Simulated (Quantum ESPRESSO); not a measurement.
Crystal: ThP.

```
Th P
1.0
     0.00000    2.91200    2.91200
     2.91200    0.00000    2.91200
     2.91200    2.91200    0.00000
Th P
1 1
Direct
  0.50000 0.50000 0.50000
  0.00000 0.00000 0.00000
```

| Property | Result |
| --- | --- |
| Program | Quantum ESPRESSO 7.5 |
| Task | single point |
| Functional | PBE |
| Potentials or basis | unnamed-code NC SR PBE actinides with PseudoDojo |
| Cutoff | 952 eV |
| Density cutoff | 3810 eV |
| k mesh | 8 × 8 × 8 |
| Occupations | fermi-dirac, width 0.05 eV |
| Spin | no spin polarisation |

On this cell: pressure 2.1 GPa; largest force zero by symmetry; band gap on the k mesh none (metal or under the smearing width).

The same run follows on a disturbed copy (atoms moved at random, drawn with an rms of 0.05 Å):

```xyz
2
Lattice="0.0000 2.9120 2.9120 2.9120 0.0000 2.9120 2.9120 2.9120 0.0000" Properties=species:S:1:pos:R:3 pbc="T T T"
Th    2.9526    2.8918    2.9385
P     0.0550    0.0338    0.0083
```

Task: What changes?

Result: The energy (extrapolated to zero smearing) moves by +7.1 meV/atom; pressure 2.2 GPa; largest force 0.479 eV/Å; band gap on the k mesh none (metal or under the smearing width).

Forces in eV/Å, atoms in the order of the input:
```
Th   0.117  0.441 -0.147
P   -0.117 -0.441  0.147
```

Stress tensor (GPa, compression positive):
```
 2.14 -0.03  0.01
-0.03  2.42  0.04
 0.01  0.04  2.16
```

Caveats: spin-orbit coupling is left out, which moves the levels of the heavy elements.

Time and hardware: of two timed runs behind this (PBE single point; inputs of 2 atoms), the shorter took 59 s of wall time and the longer 8.6 min, on 2 threads of Arm Neoverse V2. Launch command of the longer: `OMP_NUM_THREADS=2 pw.x -in pw.in > pw.out`. The hosts were shared, so the times are rough.
